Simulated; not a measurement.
**HgTe under strain**

The calculation used an electronic-structure code, DFT PBEsol, scalar-relativistic, plane waves, PAW. Run with 420 eV cutoff, 12×12×8 k-mesh, Gaussian smearing of 0.10 eV, no spin polarisation.

The relaxed crystal:

```
CELL_PARAMETERS angstrom
3.25564 3.25564 0.00000
-3.25564 3.25564 0.00000
0.00000 0.00000 6.51128
ATOMIC_POSITIONS crystal
Hg 0.00000 0.00000 0.00000
Hg 0.50000 0.50000 0.50000
Te 0.50000 0.00000 0.75000
Te 0.00000 0.50000 0.25000
```

Deformation: shear that moves c along a by the strain times its height over the a-b plane, the cell held and the atoms relaxed, all within the symmetry that the strain leaves. Energies are extrapolated to zero smearing. Gaps are Kohn–Sham gaps over the whole zone.

Spin-orbit coupling is left out, which matters for the bands and energies of heavy elements.

```tsv
strain (%)	ΔE (meV/atom)	a (Å)	b (Å)	c (Å)	gap (eV)
+0.0	0.0	4.604	4.604	6.511	metal
+2.0	0.9	4.604	4.604	6.513	metal
+4.0	3.6	4.604	4.604	6.516	metal
+6.0	8.2	4.604	4.604	6.523	metal
+8.0	14.5	4.604	4.604	6.532	0.06
+12.0	32.2	4.604	4.604	6.558	metal
```

Q: What stiffness (1/V) d²E/dε² at zero strain does a cubic fit over all points give?

A: A cubic fit gives (1/V) d²E/dε² = 22 GPa at zero strain (the shear constant for this plane and direction).

Closed-shell ions balance this formula, and semilocal functionals make gaps too small, so «metal» can mean here that the functional has closed a real gap.

Run times: 7 of the runs behind this (inputs of 4 atoms) needed 1.8 to 4.1 min of wall time each (median 3.9 min), on one thread of Arm Neoverse V2 or Intel Xeon 6975P-C (Granite Rapids). For example: PBEsol single point, 1.8 min; PBEsol relaxation (5 runs), 3.9 to 4.1 min each. The times give a sense of scale, and aren't a controlled comparison. The hosts were shared with other jobs. The program was a development build.
